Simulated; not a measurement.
Runs of the program on PbO (Litharge). It takes space group P4/nmm (No. 129, tetragonal). The conventional cell has a = 3.990 Å, b = 3.990 Å, c = 5.010 Å, α = 90.00°, β = 90.00°, γ = 90.00°. Pb (site symmetry 4mm) is surrounded by 4 O at 2.33 Å. O (site symmetry -4m2) has 4 Pb at 2.33 Å as nearest neighbours.

```csv
task,level,potentials or basis,k mesh,cutoff (eV),smearing,phonons,basis error allowed,gap on the mesh (eV),pressure (GPa),V0 of scaled cells (Å³/atom),B0 (GPa),largest force (eV/Å)
phonons,PBEsol,all-electron PAW datasets made for the crystal,7 × 7 × 6,360,fermi-dirac 0.05 eV,method dfpt,-,1.36,-,-,-,-
equation of state,PBE,"all-electron LAPW, scalar-relativistic",7 × 7 × 6,-,fermi-dirac 0.05 eV,-,0.001 eV/atom,-,-,20.70,(c),-
equation of state,PBEsol,"all-electron LAPW, scalar-relativistic",7 × 7 × 6,-,fermi-dirac 0.05 eV,-,0.001 eV/atom,-,-,19.73,84,-
band structure,LDA,"all-electron LAPW, scalar-relativistic",7 × 7 × 6,294,fermi-dirac 0.05 eV,-,0.002 eV/atom,1.38,(a),-,-,0.60
equation of state,PBEsol,"all-electron LAPW, scalar-relativistic",7 × 7 × 6,-,fermi-dirac 0.05 eV,-,0.002 eV/atom,-,-,19.73,84,-
phonons,PBE,"all-electron LAPW, scalar-relativistic",7 × 7 × 6,314,fermi-dirac 0.05 eV,-,0.002 eV/atom,1.41,-,-,-,0.01
single point,PBE,"all-electron LAPW, scalar-relativistic",7 × 7 × 6,318,fermi-dirac 0.05 eV,-,0.001 eV/atom,1.41,3.0,-,-,0.01
single point,PBE,"all-electron LAPW, scalar-relativistic",4 × 4 × 4,294,fermi-dirac 0.04 eV,-,0.002 eV/atom,1.15,3.0,-,-,0.01
band structure,PBEsol,"all-electron LAPW, scalar-relativistic",7 × 7 × 6,294,fermi-dirac 0.05 eV,-,0.002 eV/atom,1.36,-0.9,-,-,0.33
single point,PBEsol,"all-electron LAPW, scalar-relativistic",7 × 7 × 6,318,fermi-dirac 0.05 eV,-,0.001 eV/atom,1.36,-0.9,-,-,0.33
equation of state,LDA,"all-electron LAPW, scalar-relativistic",7 × 7 × 6,-,fermi-dirac 0.05 eV,-,0.002 eV/atom,-,-,19.11,(b),-
```

Alike in all rows: no spin polarisation; cell as given.

**Question.** Fill in the values left out.

**Answer.** (a) -3.6; (b) 92; (c) 74.

Caveats: spin-orbit coupling is left out, which as a rule narrows the gap of such compounds by several tenths of an eV (some runs); an odd mesh through Γ misses points on the zone boundary, where band edges often lie (some runs); the cell was scaled at fixed shape and fractional positions, which overstates the stiffness of a crystal with free parameters, most of all of layers and chains (some runs); the mesh misses the band edges, which the band path finds closer together (some runs); the program warned that the printed levels may be off, so bands, gaps and densities of states are rough (some runs).

A k mesh can miss the band edges, and the runs leave out spin-orbit coupling on Pb.

Not every run made on this cell is shown here.

Cost: 11 timed runs behind this took 14 s to 6.9 min of wall time each (median 3.4 min), on 2 threads of various AMD EPYC, Arm Neoverse and Intel Xeon processors. Among them: PBE single point (2 runs, 4 atoms), 14 to 30 s each; PBEsol band structure (4 atoms), 34 s; PBEsol single point (4 atoms), 38 s; PBEsol equation of state (2 runs, 4 atoms), 4.2 to 6.9 min each; LDA equation of state (4 atoms), 6.1 min; PBEsol phonon run, 6.4 min. Each time covers all that its run computed. The hosts were shared, and the program was a development build.
